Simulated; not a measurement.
# One structure type (P6/mmm), one member withheld

Level of theory: DFT, PBEsol, all-electron LAPW, scalar-relativistic.

All cells have space group P6/mmm and are held fixed (conventional cell and sites). Prototypes and MP cells are computed structures that needn't be known or stable phases of these compounds. Gaps are the smallest over the k mesh and a high-symmetry path; Bader charges come from PAW runs of the same cells. Open d or f shells run without spin or U come out metallic where the real compound may not be. Semilocal functionals give too small gaps and can close them; gaps under 0.4 eV may also close off the mesh.

No spin–orbit coupling, which matters for the heavy atoms here.

YB2: a = 3.30 Å, b = 3.30 Å, c = 3.85 Å, α = 90.00°, β = 90.00°, γ = 120.00°; Y 1a (0.000 0.000 0.000), B 2d (0.333 0.667 0.500); 11×11×9 mesh, smearing 0.03 eV, COD 1510853, reported
HfB2: a = 3.14 Å, b = 3.14 Å, c = 3.48 Å, α = 90.00°, β = 90.00°, γ = 120.00°; Hf 1a (0.000 0.000 0.000), B 2d (0.333 0.667 0.500); 15×15×12 mesh, smearing 0.03 eV, COD 1510711, reported
NbB2: a = 3.11 Å, b = 3.11 Å, c = 3.27 Å, α = 90.00°, β = 90.00°, γ = 120.00°; Nb 1a (0.000 0.000 0.000), B 2d (0.333 0.667 0.500); 15×15×13 mesh, smearing 0.08 eV, COD 1510778, reported

```
compound  P (GPa)  gap (eV)  Bader charges (e)
    HfB2     -4.3      none  Hf +1.55, B -0.78
    NbB2     -1.2      none  Nb +1.29, B -0.65
```

**Question.** Predict the row of YB2 (no spin polarisation).

**Answer.** P (GPa): -4.0, gap (eV): none, Bader charges (e): Y +1.53, B -0.76.

Timing: 6 timed runs behind this (inputs of 3 atoms) took 19 to 78 s of wall time each (median 28 s), on one thread of Arm Neoverse V1 or Arm Neoverse V2. Launch command: `dft run input.yaml --threads 1 --pin off --max-ram 4096MiB --backend cpu --events-out ev --progress --plain --runs-dir out`. The hosts were shared, and the program was a development build.
